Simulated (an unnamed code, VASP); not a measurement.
# Cross-check of GaN between VASP and the unnamed code, part 2 of 2

One calculation is typed for both programs; each brings its own data sets. How far apart do they land? The cell is taken from a series of runs on this material, whose earlier steps may have relaxed, scaled, displaced or heated it; both programs get it as it stands.

VASP 6.6.1 and the unnamed code.

So far. Step 2 (VASP: single point, LDA): The run ends at a pressure of -5.69 GPa. Step 6 (VASP: single point, PBEsol): The run ends at a pressure of -0.25 GPa.

## 8. VASP: single point, r2SCAN

Level of this step: r2SCAN; plane waves and PAW (Ga_d, N) (VASP).

With cell and atoms fixed, the geometry can't cause a difference; cores, projectors, grids and the points listed under the comparison can. The cell compared in this pair holds 22.89 Å³, against 22.76 Å³ for the pair before.

INCAR reads:

```
SYSTEM = GaN
PREC = Accurate
ENCUT = 580
EDIFF = 1E-06
NELM = 120
ISMEAR = 0
SIGMA = 0.01
LREAL = .FALSE.
ALGO = Normal
METAGGA = R2SCAN
LASPH = .TRUE.
NBANDS = 15
LORBIT = 11
LWAVE = .FALSE.
LCHARG = .FALSE.
ISIF = 2
GGA_COMPAT = .FALSE.
EFERMI = MIDGAP
LMIXTAU = .TRUE.
```

POSCAR reads:

```
GaN
1.0
    0.0000000000      2.2535006075      2.2535006075
    2.2535006075      0.0000000000      2.2535006075
    2.2535006075      2.2535006075      0.0000000000
Ga N
1 1
Direct
    0.0000000000      0.0000000000      0.0000000000
    0.7500000000      0.7500000000      0.7500000000
```

KPOINTS reads:

```
Automatic mesh
0
Gamma
9 9 9
0 0 0
```

PAW data sets: Ga_d and N (PBE family, release 64).

Run with:

```
$ mpirun -np 1 vasp_std
```

Numbers of over 12 decimals in the logs are rounded to 6 here.

The program printed:

```text
[banner, memory and clock lines left out]
running    1 mpi-ranks, on    1 nodes
[...]
[... a notice as in an earlier step ...]

 LDA part: xc-table for (None), standard interpolation
 POSCAR, INCAR and KPOINTS ok, starting setup
[...]
entering main loop
       N       E                     dE             d eps       ncg     rms          rms(c)
DAV:   1     0.786565996169E+02    0.78657E+02   -0.10462E+04  1178   0.236E+03
DAV:   2    -0.196496409682E+02   -0.98306E+02   -0.92597E+02  1169   0.371E+02
DAV:   3    -0.267220520469E+02   -0.70724E+01   -0.70386E+01  1204   0.838E+01
DAV:   4    -0.268129662509E+02   -0.90914E-01   -0.90899E-01  1275   0.103E+01
[...]
DAV:  17    -0.218979128174E+02   -0.21310E-05   -0.11497E-05  1394   0.769E-02    0.162E-02
DAV:  18    -0.218979172499E+02   -0.44324E-05   -0.28023E-06  1112   0.227E-02    0.915E-03
DAV:  19    -0.218979181682E+02   -0.91839E-06   -0.25774E-06  1161   0.219E-02
   1 F= -.21897918E+02 E0= -.21897918E+02  d E =0.000000E+00
```

Hardware: 1 MPI rank of Intel Xeon Platinum 8175M at 2.50GHz (Skylake/Cascade Lake), shared host.

From OUTCAR (step 8):

```text
  Total       -0.0020658     -0.0020658     -0.0020658      0.0000000     -0.0000000      0.0000000
  in kB       -0.1446118     -0.1446118     -0.1446118      0.0000000     -0.0000000      0.0000000
  external PRESSURE =      -0.1446118 kB  Pullay stress =       0.0000000 kB

 POSITION                                       TOTAL-FORCE (eV/Angst)
 -----------------------------------------------------------------------------------
      0.00000      0.00000      0.00000        -0.000000     -0.000000     -0.000000
      3.38025      3.38025      3.38025         0.000000      0.000000      0.000000
 -----------------------------------------------------------------------------------
    total drift:                                0.000001      0.000001      0.000001

  FREE ENERGIE OF THE ION-ELECTRON SYSTEM (eV)
  ---------------------------------------------------
  free  energy   TOTEN  =       -21.8979181682 eV

  energy  without entropy=      -21.8979181682  energy(sigma->0) =      -21.89791817

[... 1 part as in an earlier step ...]

[... 2 further parts left out ...]
[key lines of the parts left out:]
E-fermi :   6.0761
```

The run ends at a pressure of -0.01 GPa.

## 9. The unnamed code: single point, r2SCAN

The same cell, functional and mesh now go to the unnamed code, which takes its cutoff from its data sets.

The cell is taken from a series of runs on this material, whose earlier steps may have relaxed, scaled, displaced or heated it; both programs get it as it stands.

input.yaml reads:

```yaml
crystal:
  lattice:
    - [0.0, 2.2535006075, 2.2535006075]
    - [2.2535006075, 0.0, 2.2535006075]
    - [2.2535006075, 2.2535006075, 0.0]
  atoms:
    - { symbol: Ga, position: [0.0, 0.0, 0.0] }
    - { symbol: "N", position: [0.75, 0.75, 0.75] }
kpoints:
  mp_grid: { grid: [9, 9, 9] }
  band_path:
    path:
      - [[0.0, 0.0, 0.0], [0.5, 0.0, 0.5], [0.5, 0.25, 0.75], [0.375, 0.375, 0.75], [0.0, 0.0, 0.0], [0.5, 0.5, 0.5], [0.625, 0.25, 0.625], [0.5, 0.25, 0.75], [0.5, 0.5, 0.5], [0.375, 0.375, 0.75]]
      - [[0.625, 0.25, 0.625], [0.5, 0.0, 0.5]]
    npoints: 6
scf:
  occupations: { method: fixed }
  n_extra_bands: 6
hamiltonian:
  xc: r2scan
  pseudopotentials: { kind: paw, paw: { folder: soft_1 } }
output:
  optics:
    e_range: [0, 14]
    de: 0.025
    sigma: 0.1
    nscf_kmesh: { grid: [14, 14, 14] }
    kdotp_interpolation: "on"
    bands: { spectra_wanted_up_to: 14 }
  write_bands: true
```

Run with:

```
$ dft run input.yaml --threads 4 --pin off --max-ram 8192MiB --backend cpu --events-out ev --progress --plain --runs-dir out
```

The program printed:

```text
[...]
Crystal: 2 atoms, lattice volume = 22.888 Å³
Basis set: ecut = 500 eV, 561 PW (Γ), exchange–correlation on 96×96×96 points (64 copies of the dense FFT grid, shifted against one another)
Bands: 15, of which v1, the nominal top of the filled ones, is band 9 counted from 1 (8 counted from 0)
Symmetry: 24 space group operations
[...]
k-points: 35 of 729 (time reversal used)
[...]
--- Band table (eV; the first three rows and the last of 35) ---
  k-point 0: bands = [... 5 lower, -4.1752, 9.3608, 9.3608, 9.3608, 11.4896, 20.3883, 20.3883, 20.3883, ... 2 higher]
  k-point 1: bands = [... 5 lower, -4.1765, 8.0760, 9.2274, 9.2274, 12.4788, 19.7938, 20.5920, 20.5920, ... 2 higher]
  k-point 2: bands = [... 5 lower, -4.1733, 5.9692, 8.9127, 8.9127, 13.6902, 18.9745, 20.8427, 20.8427, ... 2 higher]
  k-point 34: bands = [... 5 lower, -2.4470, 3.5637, 5.3892, 6.1813, 16.0428, 18.2874, 20.0455, 21.7896, ... 2 higher]
[key lines of the parts left out:]
SCF converged after 9 iterations
Free energy (F): -4176.375475 eV
Fermi energy:    9.360784 eV
```

The job ended after 8.5 s (4 threads of Arm Neoverse V1, shared host; peak memory 0.58 GiB).

## 10. Differences

What differs besides the data sets and the points named for the pairs above, as far as they apply: VASP keeps PBE cores, the unnamed code makes them for the functional; the cutoff is 500 eV in the unnamed code and 580 eV in VASP. Total energies have different zeros and are not compared.

Compared:

```
              quantity  unnamed  VASP  difference
gap on the k mesh (eV)   2.129  2.119      +0.009
```

A gap on the mesh is an upper bound, since the band edges may lie between its points.

## 11. Summary of results

```
difference in gap on the k mesh (single point, LDA)    : -0.014 eV
difference in gap on the k mesh (single point, PBEsol) : -0.016 eV
difference in gap on the k mesh (single point, r2SCAN) : 0.0094 eV
```

In words: The difference in gap on the k mesh is -0.016 eV (single point, PBEsol), within the 0.08 eV picked in this series as the mark of a large difference. Such differences can come from data sets, numerical settings and the points named under the comparisons, not from the functional's error against experiment.

[Lines on the potential files, build, host, timing and source positions are cut from VASP's logs without a mark.]

[Logs are printed without paths, hosts, clocks, repeated set-up lines and the standing remarks that a program may print on its own settings, such as how far it seeks lower states.]

[Hosts, paths, dates, database ids (printed as entryN), source tags and the programs' standing remarks are cut or masked in the printed files.]

[VASP runs that did not converge can be left out without a line of their own.]
